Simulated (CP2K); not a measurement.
Mg2Ge under changes of volume

One of the cells (21.621 Å³/atom); the others are scaled copies at fixed shape and fractional positions:

```
Ge Mg
1.0
     4.50993    0.00000    0.00000
     2.25496    3.90571    0.00000
     2.25496    1.30190    3.68234
Ge Mg
1 2
Direct
  0.00000 0.00000 0.00000
  0.75000 0.75000 0.75000
  0.25000 0.25000 0.25000
```

* Program: CP2K 2026.2
* Functional: LDA
* Potentials or basis: GTH_POTENTIALS Ge GTH-PADE-q4, Mg GTH-PADE-q10; TZVP-MOLOPT-PBE-GTH basis
* Density cutoff: 19048 eV
* k mesh: 7 × 7 × 7
* Occupations: fermi-dirac, width 0.01 eV
* Spin: no spin polarisation

| volume (Å³/atom) | energy over the lowest point (meV/atom) | pressure (GPa) | gap on the mesh (eV) |
| --- | --- | --- | --- |
| 20.324 | 4.98 | 2.2 | 0.49 |
| 20.756 | 0.98 | 0.9 | 0.52 |
| 21.188 | 0.00 | -0.2 | 0.54 |
| 21.621 | ? | ? | ? |
| 22.053 | 6.38 | -2.1 | 0.46 |
| 22.486 | 13.23 | -2.9 | 0.42 |
| 22.918 | 22.17 | -3.7 | 0.38 |

Q: What does the run at 21.621 Å³/atom give?

A: Energy over the lowest point 1.87 meV/atom; pressure -1.2 GPa; gap on the mesh 0.51 eV.

Worked out: A Birch-Murnaghan fit of order 3 (a polynomial in V^(-2/3)) to the other rows has its minimum at 21.11 Å³/atom with B0 = V·E''(V) = 52 GPa and B' = 3.5. It gives 1.92 meV/atom at 21.621 Å³/atom, against the run's 1.87, and -dE/dV = -1.2 GPa, against -1.2. 

Energies are extrapolated to zero smearing.

Caveats: an odd mesh through Γ misses points on the zone boundary, where band edges often lie; the basis of atomic orbitals isn't converged, which shifts pressures, moduli and gaps. Spin-orbit coupling on Ge is left out.

Timing: 7 timed runs behind this (LDA single point; inputs of 3 atoms) took 53 to 78 s of wall time each (median 61 s), on one thread of Intel Xeon Platinum 8259CL (Skylake/Cascade Lake). Launch command: `OMP_NUM_THREADS=1 cp2k.psmp -i mg2ge_eos.inp -o mg2ge_eos.out`. The hosts were shared, so the times are rough.
